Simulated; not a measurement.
**The polar optical mode of CsH at 5 GPa, worked through**

All numbers below come from DFT PBE, scalar-relativistic, plane waves, PAW. Plane waves to 420 eV; Γ-centred k mesh 6×6×6; fixed occupations. No spin polarisation. Phonons by linear response, acoustic sum rule imposed.

The cell, relaxed at 5 GPa:
Space group Pm-3m (No. 221). a = 3.553 Å, b = 3.553 Å, c = 3.553 Å, α = 90.00°, β = 90.00°, γ = 90.00°
| atom | site | symmetry | x | y | z |
| --- | --- | --- | --- | --- | --- |
| Cs | 1a | m-3m | 0.0000 | 0.0000 | 0.0000 |
| H | 1b | m-3m | 0.5000 | 0.5000 | 0.5000 |

Spin–orbit coupling is left out, which matters for heavy elements. Other phases may be more stable at this pressure. The run warned that the force constants aren't converged on this k mesh, so the frequencies and all that is formed from them are rough.

Linear response gives ν_TO = 498.7 cm⁻¹, Born charges ±1.178 e (positive on Cs) and ε∞ = 4.164. The primitive cell holds 44.857 Å³, and the masses are 132.905 and 1.008 amu.

**Question.** Find ν_LO and the static dielectric constant.

**Answer.** The long-wave field adds a restoring force: ω_LO² − ω_TO² = Z*²e²/(ε_vac ε∞ μV). In these units ν_LO² − ν_TO² = 4.92064×10⁷ Z*²/(μ V ε∞) cm⁻², with μ = m₁m₂/(m₁ + m₂) = 1.000 amu: 365392 cm⁻². So ν_LO = √(498.7² + 365392) = 783.6 cm⁻¹, and the run gives 783.6. Lyddane–Sachs–Teller then gives ε0 = ε∞ (ν_LO/ν_TO)² = 10.28, against 10.28 in the run (it forms both from the same three quantities, so the match checks the arithmetic only). Between ν_TO and ν_LO the dielectric function is negative and an undamped crystal reflects fully: a reststrahlen band from 12.8 to 20.1 μm.

**Question.** What do the Clausius–Mossotti polarisability and the Szigeti charge come to?

**Answer.** With the Lorentz local field, α = (3V/4π)(ε∞ − 1)/(ε∞ + 2) = 5.50 Å³ for the pair, and e_S = 3Z*/(ε∞ + 2) = 0.57 e. The Born charge includes the electrons' response to the dipole's own local field, and e_S takes that enhancement out. The Lorentz field assumes point-like polarisable ions, a poor picture once ε∞ is this large, since the electron clouds then overlap or are shared, so both numbers are formal here.

**Question.** How strongly does a slow electron couple to the LO mode?

**Answer.** For one isotropic parabolic band, Fröhlich's constant is α_F = (1/ε∞ − 1/ε0) √(m* Ry/ħω_LO), with Ry = 13.606 eV, ħω_LO = 97.2 meV and m* in free-electron masses: α_F = 0.1429 × 11.83 × √m* = 1.69 √m*. The band mass isn't part of this run; for m* = 0.1, 0.3 and 1 it gives 0.53, 0.93, 1.69. In weak coupling the polaron lies α_F ħω_LO below the band edge (90 meV at m* = 0.3) with a mass m*(1 + α_F/6); past α_F of about 5 or 6 that expansion fails. A semilocal functional's ε∞ tends to be too large, which taken alone lowers α_F.

This CsCl-type form isn't the usual stable structure of the compound at low pressure.

Cost: the PBE phonon run behind this took 12 s of wall time on one thread (processor not recorded). The program was a development build.
